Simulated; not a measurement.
YSi2: vacancy hop by nudged elastic band

Input:

```yaml
crystal:
  lattice:
    - [7.73613, -5.8e-07, 0.0]
    - [-3.8680645, 6.69969029, 0.0]
    - [0.0, 0.0, 8.318852]
  atoms:
    - { symbol: Si, position: [0.16376052, 0.3341012, 0.24894912] }
    - { symbol: Si, position: [0.33182758, 0.16178949, 0.25014688] }
    - { symbol: "Y", position: [0.00131397, 0.00702639, -0.00195357] }
    - { symbol: Si, position: [0.1649259, 0.33420705, 0.75279211] }
    - { symbol: Si, position: [0.32958216, 0.16449098, 0.75269041] }
    - { symbol: "Y", position: [0.0064796, 0.012406, 0.49736854] }
    - { symbol: Si, position: [0.16351654, 0.830944, 0.2542367] }
    - { symbol: Si, position: [0.33553662, 0.66546838, 0.25364263] }
    - { symbol: "Y", position: [0.00071902, 0.50023065, 0.00069641] }
    - { symbol: Si, position: [0.33461715, 0.66839197, 0.74803675] }
    - { symbol: "Y", position: [0.00070377, 0.50064994, 0.49833518] }
    - { symbol: Si, position: [0.66309128, 0.33494874, 0.25031427] }
    - { symbol: Si, position: [0.83564415, 0.16732493, 0.2496646] }
    - { symbol: "Y", position: [0.49887128, -0.00226018, 0.00426778] }
    - { symbol: Si, position: [0.67095514, 0.33446169, 0.74878827] }
    - { symbol: Si, position: [0.83104159, 0.16794766, 0.75371045] }
    - { symbol: "Y", position: [0.50052643, 0.00097578, 0.49608772] }
    - { symbol: Si, position: [0.66112606, 0.83156992, 0.24901965] }
    - { symbol: Si, position: [0.83774684, 0.66811609, 0.25167068] }
    - { symbol: "Y", position: [0.50476707, 0.49884427, -0.00240093] }
    - { symbol: Si, position: [0.66185581, 0.83400157, 0.74971057] }
    - { symbol: Si, position: [0.83125924, 0.66525777, 0.75209221] }
    - { symbol: "Y", position: [0.50153437, 0.49779551, 0.4979902] }
kpoints:
  mp_grid: { grid: [2, 2, 2] }
magnetization:
  spin_polarized: false
scf:
  occupations: { method: cold, width: 0.15 }
hamiltonian:
  pseudopotentials: { kind: paw }
  xc: pbe
basis:
  ecutwfc: 420
neb:
  images: 3
  relax_end_points: true
  climbing: true
  f_tol: 0.1
  max_iterations: 40
  order_check: false
  final_atoms:
    - { symbol: Si, position: [0.16376052, 0.3341012, 0.24894912] }
    - { symbol: Si, position: [0.33182758, 0.16178949, 0.25014688] }
    - { symbol: "Y", position: [0.00131397, 0.00702639, -0.00195357] }
    - { symbol: Si, position: [0.1649259, 0.33420705, 0.75279211] }
    - { symbol: Si, position: [0.32958216, 0.16449098, 0.75269041] }
    - { symbol: "Y", position: [0.0064796, 0.012406, 0.49736854] }
    - { symbol: Si, position: [0.16351654, 0.830944, 0.2542367] }
    - { symbol: Si, position: [0.33553662, 0.66546838, 0.25364263] }
    - { symbol: "Y", position: [0.00071902, 0.50023065, 0.00069641] }
    - { symbol: Si, position: [0.16484354, 0.82939672, 0.74982806] }
    - { symbol: "Y", position: [0.00070377, 0.50064994, 0.49833518] }
    - { symbol: Si, position: [0.66309128, 0.33494874, 0.25031427] }
    - { symbol: Si, position: [0.83564415, 0.16732493, 0.2496646] }
    - { symbol: "Y", position: [0.49887128, -0.00226018, 0.00426778] }
    - { symbol: Si, position: [0.67095514, 0.33446169, 0.74878827] }
    - { symbol: Si, position: [0.83104159, 0.16794766, 0.75371045] }
    - { symbol: "Y", position: [0.50052643, 0.00097578, 0.49608772] }
    - { symbol: Si, position: [0.66112606, 0.83156992, 0.24901965] }
    - { symbol: Si, position: [0.83774684, 0.66811609, 0.25167068] }
    - { symbol: "Y", position: [0.50476707, 0.49884427, -0.00240093] }
    - { symbol: Si, position: [0.66185581, 0.83400157, 0.74971057] }
    - { symbol: Si, position: [0.83125924, 0.66525777, 0.75209221] }
    - { symbol: "Y", position: [0.50153437, 0.49779551, 0.4979902] }
```

The command:

```bash
dft run input.yaml --threads 4 --pin off --max-ram 8192MiB --backend cpu --events-out ev --progress --plain --runs-dir out
```

Origin of the cell: a database entry, scaled a little.

The cell is 2×2×2 cells of YSi2 with one Si taken out; atom 10 (Si) hops into the empty site, 2.22 Å away before the end points are relaxed. All atoms were shaken by about 0.02 Å first.

Output (shortened):

```
SCF iter   1: F=—  HF=-40338.582259 eV  Δρ=3.41e-3  dr2=2.33e-1
SCF iter   2: F=—  HF=-40338.556195 eV  S|Δr|=    0.00e0  Δρ=1.98e-3  dr2=8.60e-2
SCF iter   3: F=—  HF=-40338.543941 eV  S|Δr|=    0.00e0  Δρ=3.20e-4  dr2=1.26e-3
SCF iter   4: F=—  HF=-40338.543721 eV  S|Δr|=    0.00e0  Δρ=9.37e-5  dr2=1.12e-4
SCF iter   5: F=—  HF=-40338.543706 eV  S|Δr|=    0.00e0  Δρ=3.05e-5  dr2=7.45e-6
SCF iter   6: F=—  HF=-40338.543640 eV  S|Δr|=    0.00e0  Δρ=8.35e-6  dr2=5.19e-7
SCF iter   7: F=-40338.543641 eV  HF=-40338.543641 eV  S|Δr|=    0.00e0  Δρ=1.91e-6  dr2=3.32e-8
NEB iter   1: max|band force component| = 1.149e-1 eV/Å  barrier→ = 0.0660 eV  barrier← = 0.0660 eV  CI = image 2  Δτ_max = 0.0483 Å  (40 SCF iters)
NEB iter   2: max|band force component| = 1.833e-1 eV/Å  barrier→ = 0.0739 eV  barrier← = 0.0738 eV  CI = image 2  Δτ_max = 0.0242 Å  (18 SCF iters)
NEB iter   3: max|band force component| = 3.407e-2 eV/Å  barrier→ = 0.0584 eV  barrier← = 0.0584 eV  CI = image 2  Δτ_max = 0.0000 Å  (18 SCF iters)
--- NEB band (5 images, 3 band iterations, 76 SCF iterations, 73 more in tests of the images' electronic states and relaxations of end points) ---
  forward barrier  = 0.058385 eV
  backward barrier = 0.058369 eV
  lagrangian_above_aufbau_ev (what the smearing adds, to first order; not taken off the barriers): saddle image -0.013593 eV, end points +0.000132 and +0.000044 eV
  climbing image's point = of an order that was not read
  energies are F+E_penalty+E_count in eV, relative to image 0
  image     s (Å)  Δ vs image 0  max|band force component| (eV/Å)
      0    0.0000      0.000000                                 —
      1    0.3660      0.030776                          3.407e-2
  *   2    0.7320      0.058385                          3.369e-2
      3    1.0983      0.030679                          3.371e-2
      4    1.4647      0.000015                                 —
```

The converged band:

```tsv
image	path over all atoms (Å)	ΔF (eV)	Si x	y	z (Å)
0	0.00	0.000	-0.44	4.72	6.24
1	0.37	0.031	-0.70	4.87	6.24
2	0.73	0.058	-0.97	5.03	6.24
3	1.10	0.031	-1.24	5.18	6.24
4	1.46	0.000	-1.50	5.33	6.24
```

Highest image (2), forces in eV/Å:

```xyz
23
Lattice="7.736 0.000 0.000 -3.868 6.700 0.000 0.000 0.000 8.319" Properties=species:S:1:pos:R:3:forces:R:3 pbc="T T T" image=2
Si    0.001    2.235    2.082    0.007    0.011   -0.001
Si    1.928    1.120    2.082   -0.007   -0.011    0.000
Y    -0.032    0.020   -0.003    0.031   -0.018   -0.006
Si    0.051    2.531    6.242   -0.013    0.031    0.000
Si    1.877    0.824    6.242    0.012   -0.031    0.000
Y    -0.032    0.020    4.167    0.031   -0.018    0.007
Si   -1.939    5.587    2.082   -0.001    0.000    0.001
Si   -0.001    4.468    2.082    0.000    0.000    0.000
Y    -1.946    3.337    0.018    0.010    0.017   -0.005
Si   -0.970    5.027    6.242    0.000    0.001    0.000
Y    -1.946    3.337    4.146    0.010    0.017    0.005
Si    3.864    2.237    2.082    0.009   -0.005    0.000
Si    5.801    1.118    2.082   -0.009    0.005    0.000
Y     3.874    0.018    0.018   -0.010   -0.017   -0.005
Si    3.808    2.269    6.241    0.007   -0.004    0.001
Si    5.857    1.086    6.242   -0.006    0.004   -0.001
Y     3.874    0.019    4.146   -0.010   -0.018    0.005
Si    1.933    5.583    2.082   -0.006   -0.011    0.000
Si    3.863    4.472    2.082    0.007    0.011    0.000
Y     1.961    3.335   -0.003   -0.032    0.018   -0.007
Si    1.702    5.391    6.242   -0.034   -0.004    0.000
Si    4.094    4.663    6.242    0.033    0.005    0.000
Y     1.961    3.335    4.167   -0.031    0.018    0.006
```

Barrier of this path: 0.06 eV forwards, 0.06 eV backwards, after 3 band iterations.

Caveats: the k mesh is coarse if the cell is a metal; a small cell with a neutral vacancy and no spin, whose shape can make like sites unlike; the cell is held at a rescaled volume, and strain moves barriers; the hop was drawn among near neighbours and need not be the easiest path; few images and a loose tolerance, and neither the top nor the ends were tested for their order.

Time: 2.2 min on 4 threads of Arm Neoverse V1, with other jobs on the host, peak memory 2 GiB, from the program's own first density.
